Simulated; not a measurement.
Cu2WS4, a database entry at a rescaled volume

```yaml
crystal:
  lattice:
    - [-2.74943, 2.74943, 5.08481]
    - [2.74943, -2.74943, 5.08481]
    - [2.74943, 2.74943, -5.08481]
  atoms:
    - { symbol: W, position: [0.00000, 0.00000, 0.00000] }
    - { symbol: Cu, position: [0.00000, 0.50000, 0.50000] }
    - { symbol: Cu, position: [0.50000, 0.00000, 0.50000] }
    - { symbol: S, position: [0.35700, 0.35700, 0.47620] }
    - { symbol: S, position: [0.64300, 0.11920, 0.00000] }
    - { symbol: S, position: [0.88080, 0.88080, 0.52380] }
    - { symbol: S, position: [0.11920, 0.64300, 0.00000] }
```

Level: r2SCAN, with U = 2.69 eV and J = 0.75 eV on Cu d, U = 1.35 eV and J = 0.7 eV on W d (all-electron-ortho-atomic projectors), collinear spin; 500 eV; 5×5×5 Γ-centred mesh; fermi-dirac occupations (width 0.1 eV); the program, fixed geometry.

The state carries no moments; the state need not be the lowest.

(1) Which element gives electrons and which takes them?

(2) Is the cell too large or too small?

(3) Where is the largest force?

(4) Metal or insulator? Give the gap.

(5) What is the character of the valence top and the conduction bottom?

Origin: a database entry at a rescaled volume. Caveats: the input typed no starting moments; no spin-orbit coupling, which can shift this gap by tenths of an eV.

Answers

(1) Bader charges in e: Cu +0.52, W +1.72, S -0.69. In the mean W gives up most and S takes most.

(2) The pressure is 2.2 GPa (compression positive), so with the atoms held at these fractions the cell would first expand. The principal stresses 1.3, 1.3, 3.9 GPa differ, so its shape would change too.

(3) The largest is on S6 (and as large on other atoms): 0.78 eV/Å, components (-0.17, -0.17, 0.74). It makes 141° with the line to a nearest neighbour, W1 at 2.21 Å, pointing away from it.

(4) The gap is 1.50 eV, indirect or between spins (the least direct gap found is 2.12 eV).

(5) Within 0.7 eV of the edges, the states project mainly on S p (67 %) and Cu d (29 %) below the gap and on W d (52 %) and S p (35 %) above it.

The run behind this (7 atoms in its input) took 2.3 min (wall time) on one thread (processor not recorded). The program was a development build.
